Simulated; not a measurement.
## What is wrong with this input? (AlNi2)

Intended: AlNi2, r2SCAN, plane waves and PAW. The input:

```yaml
crystal:
  lattice:
    - [7.5097803272, 0.0, 0.0]
    - [-3.7548901636, 6.5036605402, 0.0]
    - [0.0, 0.0, 9.2677097077]
  atoms:
    - { symbol: Al, position: [0.3333333333, 0.6666666667, 0.18987406] }
    - { symbol: Al, position: [0.6666666667, 0.3333333333, 0.81012594] }
    - { symbol: Ni, position: [0.3333333333, 0.6666666667, 0.68511004] }
    - { symbol: Ni, position: [0.6666666667, 0.3333333333, 0.31488996] }
    - { symbol: Ni, position: [0.0, 0.0, 0.5] }
    - { symbol: Ni, position: [0.0, 0.0, 0.0] }
basis:
  ecutwfc: 500
kpoints:
  mp_grid: { grid: [3, 3, 2] }
hamiltonian:
  xc: r2scan
scf:
  occupations: { method: gaussian, width: 0.1 }
  max_iter: 73
output:
  forces: true
  stress: true
  eigenvalues: true
```

Command:

```bash
dft run input.yaml --threads 1 --pin off --max-ram 2560MiB --backend cpu --events-out ev --progress --plain --runs-dir out
```

The program printed (HF is the Harris–Foulkes energy, dr2 the density residual in eV):

```text
Pseudopotential: Al, paw, valence charge 3, recommended cutoff 500 eV (meta_gga)
Pseudopotential: Ni, paw, valence charge 18, recommended cutoff 500 eV (meta_gga)
Crystal: 6 atoms, lattice volume = 452.645 Å³
Basis set: ecut = 500 eV, 11511 PW (Γ), exchange–correlation on 240×240×288 points (64 copies of the dense FFT grid, shifted against one another)
Bands: 47, of which v1, the nominal top of the filled ones, is band 39 counted from 1 (38 counted from 0)
Symmetry: 12 space group operations
Space group: P-3m1 (ITA 164), of the structure as read, at distance tolerance 7.7e-5 Å
k-points: 6 of 18
PAW frozen core: Al, regenerated for the run's functional (the file was generated under x = pbe(κ = 0.804, μ = 0.2195), c = pbe(β = 0.0667))
PAW frozen core: Ni, regenerated for the run's functional (the file was generated under x = pbe(κ = 0.804, μ = 0.2195), c = pbe(β = 0.0667))
Initial density: superposition of atomic densities, corrected by the library's trained network
SCF iter   1: HF=-24436.796725 eV  Δρ=7.91e-2  dr2=2.48e1  dr2_τ=4.15e-1
SCF iter   2: HF=-24444.622620 eV  Δρ=3.88e-1  dr2=7.92e2  dr2_τ=4.13e0  recentre
SCF iter   3: HF=-24437.077722 eV  Δρ=1.44e-1  dr2=1.17e2  dr2_τ=8.60e-1
SCF iter   4: HF=-24437.933137 eV  Δρ=1.16e-1  dr2=6.55e1  dr2_τ=4.00e-1
   ...
iteration 44: the SCF's residuals had fallen too slowly under its mixing. It goes on by minimising its free energy, and can end on another state than longer mixing would; under `scf.algorithm: density_mixing` no SCF does so, but by `scf.convergence.dm_fallback`
SCF iter  48: HF=-24435.871857 eV  Δρ=1.46e-5  dr2=3.86e-7  dr2_τ=9.64e-9
SCF iter  49: F=-24435.871857 eV  HF=-24435.871857 eV  Δρ=2.01e-6  dr2=1.06e-8  dr2_τ=4.26e-11
SCF iter  50: F=-24435.871857 eV  HF=-24435.871857 eV  Δρ=1.90e-6  dr2=9.50e-9  dr2_τ=4.24e-11
SCF 1 converged in 50 iterations: F = -24435.871857 eV  dr2 = 9.50e-9
SCF converged after 50 iterations
Free energy (F): -24435.871857 eV
E sigma→0 (E₀):  -24435.732537 eV
Entropy (-TS):   -0.278640 eV (-46.440 meV/atom)
Fermi energy:    -0.879318 eV
--- Forces (eV/Å), atoms counted from 1 ---
  atom   1  Al     0.00000000    -0.00000000     0.08142850
  atom   2  Al    -0.00000000     0.00000000    -0.08142850
  atom   3  Ni     0.00000000    -0.00000000     0.01785560
  atom   4  Ni     0.00000000     0.00000000    -0.01785560
  atom   5  Ni     0.00000000     0.00000000     0.00000000
  atom   6  Ni     0.00000000     0.00000000     0.00000000
--- Stress (GPa, compression-positive) ---
       -2.874232      -0.000000      -0.000000
       -0.000000      -2.874232       0.000000
       -0.000000       0.000000      -2.612604
  P = ⅓ Tr σ = -2.7870 GPa (-27.870 kbar)
```

Task: What is the cause?
A. Two atoms' positions swapped
B. Spin-orbit coupling without non-collinear spin
C. A Hubbard U on a species that isn't in the cell
D. Lattice vectors in bohr read as angstrom
E. A charge on a gapped cell under fixed occupations

Result: D. Every length is 1.89 times too long, so the atoms are nearly free. The cure is the vectors in angstrom.

Fix (which also takes the mesh and iteration limit of the reference run):

```diff
 crystal:
   lattice:
-    - [7.5097803272, 0.0, 0.0]
-    - [-3.7548901636, 6.5036605402, 0.0]
-    - [0.0, 0.0, 9.2677097077]
+    - [3.9740030242, 0.0, 0.0]
+    - [-1.9870015121, 3.4415875737, 0.0]
+    - [0.0, 0.0, 4.90425882]
 kpoints:
-  mp_grid: { grid: [3, 3, 2] }
+  mp_grid: { grid: [12, 12, 8] }
 scf:
-  max_iter: 73
```

Result of the mended run: a pressure of 0.65 GPa, a largest force of 0.010 eV/Å, no gap. The faulty run's energy lay 4.86 eV per atom higher.

The mended run took 70 s on 1 thread of Intel(R) Xeon(R) Platinum 8259CL CPU @ 2.50GHz (Skylake/Cascade Lake), with other jobs on the host, peak memory 0.79 GiB.